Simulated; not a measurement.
CaPb3, DFT, LDA, all-electron LAPW, scalar-relativistic, run on 1 thread of Intel(R) Xeon(R) Platinum 8488C (Sapphire Rapids) on a shared host.

The cell is COD entry 5910096, as deposited and not checked against the literature; nothing was relaxed. It is an old determination, and later ones may differ. The listed cell was then made from it by scaling, straining or moving an atom.

Command: `dft run input.yaml --threads 1 --pin off --max-ram 4096MiB --backend cpu --events-out ev --progress --plain --runs-dir out`

```yaml
crystal:
  lattice:
    - [4.7911556577, 0.0, 0.0]
    - [0.0, 4.7911556577, 0.0]
    - [0.0, 0.0, 4.7911556577]
  atoms:
    - { symbol: Ca, position: [0.0, 0.0, 0.0] }
    - { symbol: Pb, position: [0.0, 0.5, 0.5] }
    - { symbol: Pb, position: [0.5, 0.0, 0.5] }
    - { symbol: Pb, position: [0.5, 0.5, 0.0] }
kpoints:
  mp_grid: { grid: [7, 7, 7] }
  band_path:
    path:
      - [0.0, 0.0, 0.0]
      - [0.0, 0.5, 0.0]
      - [0.5, 0.5, 0.0]
      - [0.0, 0.0, 0.0]
      - [0.5, 0.5, 0.5]
      - [0.0, 0.5, 0.0]
      - [0.5, 0.5, 0.5]
      - [0.5, 0.5, 0.0]
    npoints: 5
scf:
  occupations: { method: fermi_dirac, width: 0.03 }
hamiltonian:
  xc: lda
  pseudopotentials: { kind: all_electron, lapw: { basis_error: 0.001 } }
output:
  forces: true
  stress: true
  eigenvalues: true
```

Task: How large is the problem that the program sets up?

Result: 20 irreducible k-points, 515 plane waves at Γ, 71 bands.

Task: Estimate the wall time and the peak memory.

Result: 32 s of wall time for 11 SCF iterations, with a peak of 0.47 GiB. Times on shared machines scatter by tens of per cent.
